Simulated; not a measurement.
FeNi (P4/mmm), DFT, PBE, PAW with the program's default frozen-core files, scalar-relativistic.

Command: `dft run input.yaml --threads 2 --pin off --max-ram 6144MiB --backend cpu --events-out ev --progress --plain --runs-dir out`

```yaml
crystal:
  lattice:
    - [2.533, 2.533, 0.0]
    - [0.0, 0.0, 3.582]
    - [2.533, -2.533, 0.0]
  atoms:
    - { symbol: Fe, position: [0.0, 0.0, 0.0], spin: 2.3 }
    - { symbol: Fe, position: [0.5, 0.0, 0.5], spin: -2.3 }
    - { symbol: Ni, position: [0.5, 0.5, 0.0] }
    - { symbol: Ni, position: [0.0, 0.5, 0.5] }
magnetization:
  spin_polarized: true
kpoints:
  mp_grid: { grid: [8, 8, 8] }
scf:
  occupations: { method: fermi_dirac, width: 0.05 }
  lower_state_search: "off"
hamiltonian:
  xc: pbe
  pseudopotentials: { kind: paw }
output:
  eigenvalues: false
  eigenstates:
    nscf_kmesh: { grid: [8, 8, 8] }
    top_band: c41
    exchange_couplings: { magnetic: [{ species: Fe }, { species: Ni }] }
```

Task: How does this run end?

Result: The ground state converged, and the step after it failed.
```
settings of this run that can trade accuracy for cost: output.eigenvalues: false. Do not mix this run's numbers with those of runs without the same settings; the input reference describes each key
Engine: dft
Pseudopotentials: kind: paw
Pseudopotential: Fe, paw, valence charge 16, recommended cutoff 420 eV (normal), Fe.paw
Pseudopotential: Ni, paw, valence charge 18, recommended cutoff 420 eV (normal), Ni.paw
Functional definition: PBE
  parameter kappa = 0.804
  parameter beta = 0.06672455060314922
  exchange = pbe_x(kappa = kappa, mu = beta*pi^2/3)
  correlation = pbe_c(beta = beta)
Crystal: 4 atoms, lattice volume = 45.965 Å³
Basis set: ecut = 420 eV, 895 PW (Γ)
Bands: 44, of which v1, the nominal top of the filled ones, is band 34 counted from 1 (33 counted from 0)
Symmetry: 16 space group operations
Space group: P4/mmm (ITA 123), of the structure as read, at distance tolerance 3.6e-5 Å
Magnetic group: BNS 123.349 (UNI 1009), of the structure as read, at distance tolerance 3.6e-5 Å
k-points: 75 of 512
Non-local potential: Fe, projectors of the file, l = 0: 3, l = 1: 2, l = 2: 3, l = 3: 1
Non-local potential: Ni, projectors of the file, l = 0: 3, l = 1: 2, l = 2: 3, l = 3: 1
PAW form: soft (Blöchl's): semilocal exchange-correlation on the pseudo side does not see the compensation charge
PAW one-centre angular grid: Fe, 590 points (default); XC on 64 Gauss nodes
PAW one-centre angular grid: Ni, 590 points (default); XC on 64 Gauss nodes
Initial density: superposition of atomic densities (chi_scale 0.1, normalization cell)
Starting moments: Σ|m| = 4.6 μB on 2 of 4 sites
Starting magnetic order: antiferromagnet; a translation exchanges its spin sublattices: spin-degenerate at every k-point
Initial wavefunctions: pseudopotential atomic-orbital guess
Functional: x = pbe(κ = 0.804, μ = 0.2195149727645171), c = pbe(β = 0.06672455060314922)
SCF iter   1: F=—  HF=-20640.255451 eV  |F-HF|=—  |Δ(HF+E_count)|=         —  Δρ=7.57e-2 (↑7.57e-2 ↓7.57e-2)  dr2=9.27e0  dr2_m=9.16e-2  M=0.000 μB ∫|m|=4.715 μB  β_m=1.00  ethr=3.10e-3  ⟨swp⟩=5.1  Hψ=10352  notcnv=0  defer=35
preconditioner: auto → Kerker (q_TF=auto, 2.912 Å⁻¹)  [metal: Δε(μ)=0.004 eV  Ē_g=7.391 eV  σ=0.050 eV  W_gap=0.02  n_scr=18 (ndim 8)  ℏωp=32.9 eV  f_vac=0.000  D(μ)=11.80/eV (n_scr^D=250)]
[...]
SCF iter  15: F=—  HF=-20639.918823 eV  |F-HF|=—  |Δ(HF+E_count)|=   1.65e-7  Δρ=1.47e-5 (↑1.47e-5 ↓1.47e-5)  dr2=2.20e-7  dr2_m=1.55e-8  M=0.000 μB ∫|m|=4.884 μB  β_m=0.83  ethr=2.90e-9  ⟨swp⟩=1.5  Hψ=3305  notcnv=0  defer=127
SCF iter  16: F=—  HF=-20639.918823 eV  |F-HF|=—  |Δ(HF+E_count)|=   1.53e-8  Δρ=1.02e-5 (↑1.02e-5 ↓1.02e-5)  dr2=1.44e-7  dr2_m=6.92e-9  M=0.000 μB ∫|m|=4.884 μB  β_m=0.91  ethr=1.47e-10  ⟨swp⟩=7.0  Hψ=7869  notcnv=0
SCF iter  17: F=-20639.918823 eV  HF=-20639.918823 eV  |F-HF|=2.74e-8  |Δ(HF+E_count)|=  8.04e-10  Δρ=4.01e-6 (↑4.01e-6 ↓4.01e-6)  dr2=2.59e-8  dr2_m=4.38e-10  M=0.000 μB ∫|m|=4.884 μB  ethr=1.47e-10  ⟨swp⟩=2.0  Hψ=6037  notcnv=0
SCF 1 converged in 17 iterations: F = -20639.918823 eV  dr2 = 2.59e-8
  greatest PAW one-centre occupation: 1.001 electrons in one spin orbital (limit 2), on the Fe atom at site 1 (counted from 0), in its partial waves of l = 1
NSCF: frozen V_eff on 75 k-points
SCF converged after 17 iterations
Magnetization: 0.0000 μB (34.0000 up, 34.0000 down)
Absolute magnetization: 4.9140 μB (∫|ρ↑−ρ↓|, with the PAW one-centre terms)
Spin contamination: 2.3500 ħ² per cell (⟨S²⟩ above its minimum at these occupations)
Per-site moments (μB) at R_I (Å): [(2.2893689738422576, 1.0448329015251077), (-2.2893689738422576, 1.0448329015251077), (-2.509821091394352e-16, 1.0448329015251077), (2.509821091394352e-16, 1.0448329015251077)]
Free energy (F): -20639.918823 eV
Harris-Foulkes:  -20639.918823 eV  (|F-HF|=2.74e-8)
Internal energy: -20639.839586 eV  (E = F + TS)
E sigma→0 (E₀):  -20639.879205 eV
Entropy (-TS):   -0.079237 eV (-19.809 meV/atom)
Fermi energy:    18.061604 eV
--- Per-component energies (eV) ---
  E_band       = -1036.307340
  E_kinetic    = 1261.295512
  E_local      = -11248.184764  (includes V_loc(G=0)·N_el)
  E_nonlocal   = 1708.656965
  E_hartree    = 4704.986387
  E_xc         = -404.228641
  E_vxc        = -520.744259  (∫ρ·V_xc dr)
  E_paw        = -5991.435182  (= ΣΔE_a)
  E_vpaw       = -1647.303810  (= ΣTr[D̂ρ^β])
  E_aug_tail   = 0.002504  (compensation charges beyond the density's cutoff)
  E_ewald      = -10670.932368
  E_smearing   = -0.079237  (= −TS)
  E_closure    = -0.000000  (closes the sum)
  Σ components = -20639.918823   (vs F -20639.918823, Δ=0.00e0)
--- Band table (eV; the first three rows and the last of 150) ---
  k-point 0 ↑: bands = ["-85.3582", "-85.3406", "-70.5739", "-67.9913", "-45.8080", "-45.7890", "-45.7822", "-45.7822", "-45.6432", "-45.6432", "-36.6570", "-36.5965", "-36.5965", "-34.1122", "-34.1122", "-34.0301", "9.0321", "13.0924", "13.1044", "13.7305", "13.9181", "13.9181", "13.9829", "15.8708", "15.9521", "15.9521", "16.7083", "16.9330", "17.4250", "17.6445", "17.6445", "17.7609", "18.7154" …
  k-point 1 ↑: bands = ["-85.3576", "-85.3412", "-70.5739", "-67.9914", "-45.8072", "-45.7896", "-45.7803", "-45.7802", "-45.6454", "-45.6452", "-36.6571", "-36.5966", "-36.5960", "-34.1136", "-34.1128", "-34.0302", "9.2315", "13.1548", "13.1858", "13.8100", "13.9786", "13.9869", "14.0516", "15.8808", "15.9145", "16.0027", "16.6882", "16.8867", "17.3087", "17.3490", "17.4437", "17.6447", "18.5284" …
  k-point 2 ↑: bands = ["-85.3556", "-85.3431", "-70.5737", "-67.9914", "-45.8051", "-45.7916", "-45.7756", "-45.7751", "-45.6508", "-45.6503", "-36.6572", "-36.5969", "-36.5947", "-34.1168", "-34.1142", "-34.0305", "9.8152", "13.1821", "13.4198", "14.0608", "14.1475", "14.1925", "14.2560", "15.6857", "16.0048", "16.1341", "16.5134", "16.5926", "16.7783", "16.8507", "17.1168", "17.5112", "17.6451" …
  k-point 74 ↓: bands = ["-85.3493", "-85.3493", "-70.5733", "-67.9911", "-45.8204", "-45.7998", "-45.7998", "-45.7161", "-45.7118", "-45.6069", "-36.6593", "-36.6009", "-36.6009", "-34.1137", "-34.1137", "-34.0334", "13.1086", "13.1086", "13.2703", "13.4558", "15.1722", "15.3056", "15.6781", "15.6781", "15.9802", "15.9802", "16.1551", "16.3292", "17.3531", "17.3857", "17.4723", "17.4723", "17.523 …
settings of this run that can trade accuracy for cost: output.eigenvalues: false. Do not mix this run's numbers with those of runs without the same settings; the input reference describes each key
Error: eigenstates: the calculation of exchange couplings failed: output.eigenstates.exchange_couplings.magnetic names atoms without a moment: [2, 3], counted from 0. Name the atoms whose moments the couplings are to be between. The table of eigenstates is unaffected
```

The run behind this (4 atoms in its input) lasted 15 s of wall time on 2 threads of Arm Neoverse V2, with a peak memory of 0.48 GiB. The host was shared with other jobs. The program was a development build.
